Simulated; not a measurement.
# MnRh (Pm-3m): further runs

One crystal, MnRh, is run at these levels: PBE0; tasks: single point, relaxation of cell and atoms.

Everything below comes from runs of the program. Logs are shortened: lines on timing, memory, paths and dates and some standing lists are left out, and cuts for length are marked.

### 1 The crystal as given

The structure is cubic, space group Pm-3m (No. 221). Conventional cell: a = 3.044 Å, b = 3.044 Å, c = 3.044 Å, α = 90.00°, β = 90.00°, γ = 90.00°. Rh (site symmetry m-3m) is surrounded by 8 Mn at 2.64 Å. Mn (site symmetry m-3m) has 8 Rh at 2.64 Å as nearest neighbours.

### 2 Single point, PBE0, collinear spin, ferromagnetic start

File input:

```
crystal:
  lattice:
    - [3.044, 0.0, 0.0]
    - [0.0, 3.044, 0.0]
    - [0.0, 0.0, 3.044]
  atoms:
    - { symbol: Rh, position: [0.5, 0.5, 0.5], spin: 0.6 }
    - { symbol: Mn, position: [0.0, 0.0, 0.0], spin: 4.0 }
hamiltonian:
  xc: pbe0
  pseudopotentials: { kind: paw }
magnetization:
  spin_polarized: true
kpoints:
  mp_grid: { grid: [5, 5, 5] }
scf:
  occupations: { method: fermi_dirac, width: 0.05 }
output:
  forces: true
  stress: true
  eigenvalues: true
```

Potentials or basis: built-in PAW.

The program printed:

```text
Warning: output.stress: scf.convergence.dr2_threshold = 1e-7 eV (the SCF's general default) is looser than the 2e-10 eV advised for a printed stress (1e-10 eV for each atom of the cell: 2). What an SCF threshold leaves in a stress goes as its square root, and in the free energy as the threshold itself, and one threshold admits the most on a small cell: of the crystals measured, under no hybrid functional and no lock of the moments, on runs that ended without the residual-converged pass, on stresses that held no estimate of that error, the worst erred by over 100 MPa in a component at 1e-7 eV an atom and by under 5 at 1e-10. Set scf.convergence.dr2_threshold to 2e-10 eV or tighter. The threshold is an SCF's pass mark: one that does not reach it within its budget of iterations ends unconverged, or closes short of it on a stop that the run arms, and scf.convergence.dr2_threshold's page says what that costs each kind of run
Warning: output.stress: scf.exx.energy_threshold = 1e-6 eV is looser than the 2e-8 eV advised for a stress under a hybrid functional (1e-8 eV for each atom of the cell: 2). Every SCF of the exchange loop can meet its threshold on dr2 while the loop round them stops early: no threshold on dr2 bounds what that leaves in the stress. Set scf.exx.energy_threshold to 2e-8 eV or tighter. The threshold is the loop's pass mark: a loop that does not reach it within its budget of cycles ends unconverged, and scf.exx.energy_threshold's page has the law
GPUs: using 1 of 1 available (devices: 1).
Engine: dft, x86_64-unknown-linux-gnu
Pseudopotentials: kind: paw
Pseudopotential: Rh, paw, valence charge 17, recommended cutoff 420 eV (normal), Rh.paw
Pseudopotential: Mn, paw, valence charge 15, recommended cutoff 420 eV (normal), Mn.paw
Functional definition: PBE0
  parameter a = 0.25
  parameter kappa = 0.804
  parameter beta = 0.06672455060314922
  exchange = (1 - a)*pbe_x(kappa = kappa, mu = beta*pi^2/3) + a*exact_x
  correlation = pbe_c(beta = beta)
device memory: the entry about to start is reckoned to put 0.8 GiB on a device that reports 36.3 GiB free (of which the cap on the GPU budget leaves the run 18.0 GiB)
GPU FFT provider: cuFFT
GPU libraries: cuBLAS 13.8.2, cuFFT 12.4.0, cuSOLVER 12.3.4
Crystal: 2 atoms, lattice volume = 28.206 Å³
Basis set: ecut = 420 eV, 515 PW (Γ), exchange–correlation on 48×48×48 points (8 copies of the dense FFT grid, shifted against one another)
Bands: 23, of which v1, the nominal top of the filled ones, is band 16 counted from 1 (15 counted from 0)
Symmetry: 48 space group operations
Space group: Pm-3m (ITA 221), of the structure as read, at distance tolerance 3.0e-5 Å
Magnetic group: BNS 221.92 (UNI 1594), of the structure as read, at distance tolerance 3.0e-5 Å
k-points: 10 of 125
Non-local potential: Rh, projectors of the file, l = 0: 3, l = 1: 2, l = 2: 2, l = 3: 1
Non-local potential: Mn, projectors of the file, l = 0: 3, l = 1: 2, l = 2: 3, l = 3: 1
PAW form: soft (Blöchl's): semilocal exchange-correlation on the pseudo side does not see the compensation charge
PAW frozen core: Rh, regenerated for the run's functional, and the local potential with it (the file was generated under x = pbe(κ = 0.804, μ = 0.2195149727645171), c = pbe(β = 0.06672455060314922))
PAW frozen core: Mn, regenerated for the run's functional, and the local potential with it (the file was generated under x = pbe(κ = 0.804, μ = 0.2195149727645171), c = pbe(β = 0.06672455060314922))
PAW one-centre angular grid: Rh, 590 points (default); XC on 64 Gauss nodes
PAW one-centre angular grid: Mn, 590 points (default); XC on 64 Gauss nodes
Initial density: superposition of atomic densities (chi_scale 0.1, normalization cell)
Starting moments: Σ|m| = 4.6 μB on 2 of 2 sites
Initial wavefunctions: pseudopotential atomic-orbital guess
GPU buffer pool allocated for 13824 grid points (all kernels)
GPU transforms: local potential and band sums: pruned to the plane-wave sphere, on 24×24×24
Functional: x = pbe(κ = 0.804, μ = 0.2195149727645171), c = pbe(β = 0.06672455060314922), warm-up for x = 0.75 pbe(κ = 0.804, μ = 0.2195149727645171) + 0.25 exact, c = pbe(β = 0.06672455060314922)
iter 1 solved again at ethr=4.35e-2 eV; its pass at ethr=1.00e-1 eV (dr2=1.39e1 eV) is discarded
SCF iter   1: F=—  HF=-10303.028100 eV  |F-HF|=—  |Δ(HF+E_count)|=         —  Δρ=1.18e-1 (↑8.45e-2 ↓1.18e-1)  dr2=1.40e1  dr2_m=4.51e-1  M=3.762 μB ∫|m|=3.768 μB  β_m=0.30  ethr=4.35e-2  ⟨swp⟩=2.0  Hψ=2215  notcnv=0
preconditioner: auto → none  [metal: Δε(μ)=0.040 eV  Ē_g=8.709 eV  σ=0.050 eV  W_gap=0.20  n_scr=6 (ndim 8)  ℏωp=28.0 eV  f_vac=0.000  D(μ)=3.34/eV (n_scr^D=56)  sad-step TF]
SCF iter   2: F=—  HF=-10302.166201 eV  |F-HF|=—  |Δ(HF+E_count)|=   8.62e-1  Δρ=6.36e-2 (↑6.36e-2 ↓3.53e-2)  dr2=1.89e0  dr2_m=1.88e-1  M=3.999 μB ∫|m|=4.016 μB  β_m=0.30  ethr=4.35e-2  ⟨swp⟩=2.0  Hψ=920  notcnv=0
iter 3 solved again at ethr=4.17e-4 eV; its pass at ethr=5.91e-3 eV (dr2=1.34e-1 eV) is discarded
SCF iter   3: F=—  HF=-10301.985441 eV  |F-HF|=—  |Δ(HF+E_count)|=   1.81e-1  Δρ=1.88e-2 (↑1.74e-2 ↓1.88e-2)  dr2=1.35e-1  dr2_m=5.72e-2  M=3.990 μB ∫|m|=4.021 μB  β_m=0.30  ethr=4.17e-4  ⟨swp⟩=2.6  Hψ=1921  notcnv=0  defer=1
[... 103 lines left out ...]
SCF iter  11: F=—  HF=-10303.272362 eV  |F-HF|=—  |Δ(HF+E_count)|=   9.22e-7  Δρ=5.81e-6 (↑4.39e-6 ↓5.81e-6)  dr2=9.67e-9  dr2_m=2.10e-9  M=4.000 μB ∫|m|=4.636 μB  β_m=0.59  ethr=4.70e-11  ⟨swp⟩=4.7  Hψ=1554  notcnv=0
SCF iter  12: F=-10303.272362 eV  HF=-10303.272362 eV  |F-HF|=1.41e-9  |Δ(HF+E_count)|=   9.96e-9  Δρ=3.39e-6 (↑3.39e-6 ↓1.05e-6)  dr2=1.92e-9  dr2_m=7.89e-10  M=4.000 μB ∫|m|=4.636 μB  ethr=1.81e-11  ⟨swp⟩=4.0  Hψ=1004  notcnv=0  defer=1
SCF 6 converged in 12 iterations: F = -10303.272362 eV  dr2 = 1.92e-9
  Residual-converged pass: ⟨swp⟩=2.2  Hψ=768  notcnv=0  max |occ|·‖R‖ = 2.4e-6 eV (tolerance 2.4e-6 eV)  dr2=1.91e-9  dr2_m=7.85e-10  dr2_onsite=7.60e-10  max |Δocc| = 2.1e-13
hybrid outer 5: dexx = +4.230e-4 eV, tail = 5.37e-5 eV, magnetization grown 1.0096 times (not accepted), Δε = 4.67e-2 eV (about 2.61e-2 eV left of the loop's levels)
GPU FFT provider: cuFFT
GPU libraries: cuBLAS 13.8.2, cuFFT 12.4.0, cuSOLVER 12.3.4
GPU buffer pool allocated for 13824 grid points (all kernels)
GPU transforms: local potential and band sums: pruned to the plane-wave sphere, on 24×24×24
Exchange kernel: α = 0.2500, full range, Wigner–Seitz truncation, v(0) = 7939.1166 eV·Å³, q-mesh 5×5×5, nearest image of the exchange supercell L = 15.22 Å, pair-density grid 15×15×15, without the augmentation charges, whose exchange is taken in its separable form by FFT convolution over the k-point mesh (sized by the pseudopotential files, 24×24×24 at the most), smooth part of the exact exchange by density-matrix convolution in up to 1.48 GiB of GPU memory as planned if the GPU has room (build and FFT work areas not counted)
Frozen-core exchange: fock
SCF iter   1: F=—  HF=-10303.272363 eV  |F-HF|=—  |Δ(HF+E_count)|=         —  Δρ=8.74e-6 (↑8.74e-6 ↓6.50e-6)  dr2=1.34e-8  dr2_m=1.31e-8  M=4.000 μB ∫|m|=4.636 μB  β_m=0.30  ethr=1.22e-8  ⟨swp⟩=3.2  Hψ=1039  notcnv=0
preconditioner: auto → none  [insulator: Δε(μ)=0.886 eV  Ē_g=11.924 eV  σ=0.050 eV  W_gap=1.00  n_scr=6 (ndim 8)  ℏωp=28.0 eV  f_vac=0.000  D(μ)=0.00/eV (n_scr^D=0)]
SCF iter   2: F=—  HF=-10303.272363 eV  |F-HF|=—  |Δ(HF+E_count)|=   2.07e-8  Δρ=6.99e-6 (↑6.99e-6 ↓5.68e-6)  dr2=2.43e-9  dr2_m=9.18e-9  M=4.000 μB ∫|m|=4.636 μB  β_m=0.41  ethr=3.37e-11  ⟨swp⟩=4.0  Hψ=1265  notcnv=0
SCF iter   3: F=-10303.272363 eV  HF=-10303.272363 eV  |F-HF|=1.70e-9  |Δ(HF+E_count)|=   4.09e-9  Δρ=3.83e-6 (↑3.72e-6 ↓3.83e-6)  dr2=3.09e-10  dr2_m=3.50e-9  M=4.000 μB ∫|m|=4.636 μB  ethr=6.59e-12  ⟨swp⟩=3.5  Hψ=1018  notcnv=0
SCF 7 converged in 3 iterations: F = -10303.272363 eV  dr2 = 3.09e-10
  Residual-converged pass: ⟨swp⟩=2.0  Hψ=644  notcnv=0  max |occ|·‖R‖ = 2.4e-6 eV (tolerance 2.4e-6 eV)  dr2=3.09e-10  dr2_m=3.50e-9  dr2_onsite=6.33e-10  max |Δocc| = 3.0e-14
hybrid outer 6: dexx = +1.845e-8 eV, tail = 1.02e-8 eV, Δε = 6.05e-4 eV (about 1.86e-4 eV left of the loop's levels), ΔF = 3.85e-28 eV/Å (tail 1.49e-28)
this state was not tested for a lower state beside it, because the functional holds exact exchange (a hybrid, or Hartree-Fock), whose exchange loop this test does not read (fock_operator); the stability check (scf.self_checks: high) cannot read this state: a pseudopotential is PAW: the check reads norm-conserving sets alone
hybrid SCF converged: 6 outer / 37 inner (+16 warm-up), last move |dexx| = 1.84e-8 eV, tail = 1.02e-8 eV
Magnetization: 4.0000 μB (18.0000 up, 14.0000 down)
Absolute magnetization: 4.6319 μB (∫|ρ↑−ρ↓|, with the PAW one-centre terms)
Spin contamination: 0.4440 ħ² per cell (⟨S²⟩ above its minimum at these occupations)
Per-site moments (μB) at R_I (Å): [(0.016621122655513125, 1.0874247982619303), (3.993632958388455, 1.0874247982619303)]
Free energy (F): -10303.272363 eV
Frozen-core exchange: fock
Harris-Foulkes:  -10303.272363 eV  (|F-HF|=1.70e-9)
Internal energy: -10303.272338 eV  (E = F + TS)
E sigma→0 (E₀):  -10303.272351 eV
Entropy (-TS):   -0.000025 eV (-0.013 meV/atom)
Fermi energy:    17.672260 eV
--- Per-component energies (eV) ---
  E_band       = -429.727310
  E_kinetic    = 874.911610
  E_local      = -3459.956314  (includes V_loc(G=0)·N_el)
  E_nonlocal   = 602.168989
  E_hartree    = 1323.920367
  E_xc         = -257.953360
  E_vxc        = -325.514521  (∫ρ·V_xc dr)
  E_exx        = -141.570919  (= α·E_x^exact, valence–valence)
  E_paw        = -4827.305646  (= ΣΔE_a)
  E_vpaw       = -486.036558  (= ΣTr[D̂ρ^β])
  E_aug_tail   = 0.000860  (compensation charges beyond the density's cutoff)
  E_ewald      = -4416.770166
  E_core_change = -0.717759  (= ΣΔE_core)
  E_smearing   = -0.000025  (= −TS)
  E_closure    = -0.000000  (closes the sum)
  Σ components = -10303.272363   (vs F -10303.272363, Δ=-1.82e-12)
--- Forces (eV/Å), atoms counted from 1 ---
  atom   1  Rh    -0.00000000    -0.00000000     0.00000000
  atom   2  Mn     0.00000000     0.00000000    -0.00000000
  max |Σ_I F_I| component: 1.51e-28 eV/Å
--- Stress (GPa, compression-positive) ---
       -0.741773       0.000000       0.000000
        0.000000      -0.741773       0.000000
        0.000000       0.000000      -0.741773
  P = ⅓ Tr σ = -0.7418 GPa (-7.418 kbar)
--- Band table (eV; the first three rows and the last of 20) ---
  k-point 0 ↑: bands = ["-69.4855", "-64.9737", "-36.7855", "-36.7855", "-36.7855", "-31.4352", "-31.4352", "-31.4352", "8.9389", "10.8062", "10.8062", "13.4500", "13.4500", "13.4500", "15.0483", "15.0483", "18.3704", "18.3704", "18.3704", "27.8895", "27.8895", "27.8895", "35.2138"]
  k-point 1 ↑: bands = ["-69.4839", "-64.9711", "-36.8005", "-36.7819", "-36.7819", "-31.4849", "-31.4324", "-31.4324", "9.7799", "11.1505", "11.2552", "13.4572", "13.4572", "13.6644", "14.6413", "15.2624", "16.9469", "16.9469", "18.1641", "24.7346", "29.6421", "29.6421", "34.4468"]
  k-point 2 ↑: bands = ["-69.4811", "-64.9670", "-36.8246", "-36.7765", "-36.7765", "-31.5638", "-31.4291", "-31.4291", "11.6304", "12.0203", "12.0509", "13.5655", "13.5655", "13.6660", "14.0869", "15.6280", "15.6280", "15.9262", "17.2589", "20.4860", "33.4096", "33.4096", "33.4705"]
  k-point 9 ↓: bands = ["-64.8689", "-63.9509", "-31.4946", "-31.4684", "-31.4684", "-30.8521", "-30.8521", "-30.8248", "12.8447", "13.1510", "13.1510", "16.6785", "16.6785", "17.0626", "20.1358", "20.1358", "23.3413", "23.3413", "25.8602", "28.1267", "28.1267", "28.8711", "30.8312"]
```

It took 26 s on 1 × NVIDIA H100 80GB HBM3 with 2 threads of AMD EPYC 7R13 (Zen 3), shared host; peak memory 1.7 GiB.

What came out:

```
Free energy            : -10303.2724 eV
Pressure               : -0.7 GPa
Band gap on the k mesh : none (metal or under the smearing width)
Net moment             : 4.00 μB per cell
Absolute moment        : 4.63 μB per cell
Site moments           : Rh +0.02; Mn +3.99 μB
```

Caveat: the k mesh is coarse (spacing up to 0.41 Å⁻¹), so the values aren't converged, least of all with exact exchange; the magnetic or orbital state may not be the lowest; the PAW data sets come from PBE, with cores solved anew for the run's functional, which leaves a small shift of forces and pressure; the thresholds are loose for stress.

### 3 Relaxation of cell and atoms, PBE0, collinear spin, ferromagnetic start

Edit input of step 2 so:

```diff
@@ -21 +21,9 @@
   eigenvalues: true
+  write_density: true
+  write_potential: true
+  elf: true
+  volumetric_format: npy
+relax:
+  f_tol: 0.01
+  max_steps: 40
+  cell: { stress_tol: 0.05 }
```

Potentials or basis: built-in PAW.

It took 74 s on 1 × NVIDIA H100 80GB HBM3 with 2 threads of AMD EPYC 7R13 (Zen 3), shared host; peak memory 1.7 GiB.

The run converged. Its results:

| Quantity | Value |
| --- | --- |
| Free energy | -10303.2726 eV |
| Relaxed volume | 14.04 Å³/atom |
| Relaxed cell | a = 3.039 Å, b = 3.039 Å, c = 3.039 Å, α = 90.00°, β = 90.00°, γ = 90.00° |
| Space group after relaxing (to 0.05 Å) | Pm-3m (No. 221) |
| Energy gained by relaxing | 0.1 meV/atom |
| Ionic steps | 4 |
| Pressure after relaxing | 0.0 GPa |
| Band gap on the k mesh | none (metal or under the smearing width) |
| Net moment | 4.00 μB per cell |
| Absolute moment | 4.62 μB per cell |
| Site moments | Rh +0.02; Mn +3.99 μB |

The path:
| step | energy change (eV) | largest force (eV/Å) | volume (Å³) |
| --- | --- | --- | --- |
| 1 | 0.0000 | 0.0000 | 28.21 |
| 2 | -0.0005 | 0.0000 | 28.05 |
| 3 | -0.0005 | 0.0000 | 28.08 |
| 4 | -0.0002 | 0.0000 | 28.08 |

Final structure:
```
CELL_PARAMETERS angstrom
3.03945 0.00000 0.00000
0.00000 3.03945 0.00000
0.00000 0.00000 3.03945
ATOMIC_POSITIONS crystal
Rh 0.50000 0.50000 0.50000
Mn 0.00000 0.00000 0.00000
```

Levels at points of the mesh, in eV from the Fermi level:
Spin up:
| k point | band 16 | band 17 | band 18 | band 19 | band 20 | band 21 |
| --- | --- | --- | --- | --- | --- | --- |
| (0.00, 0.00, 0.00) | -2.62 | 0.70 | 0.70 | 0.70 | 10.25 | 10.25 |
Spin down:
```csv
k point,band 11,band 12,band 13,band 14,band 15,band 16,band 17,band 18
"(0.00, 0.00, 0.00)",-4.81,-2.06,-2.06,-2.06,4.40,4.40,5.50,5.50
```

Caveat: the k mesh is coarse (spacing up to 0.41 Å⁻¹), so the values aren't converged, least of all with exact exchange; the magnetic or orbital state may not be the lowest; the plane-wave basis is chosen anew once the cell has moved, so the energies of steps on either side of that aren't comparable; the PAW data sets come from PBE, with cores solved anew for the run's functional, which leaves a small shift of forces and pressure.
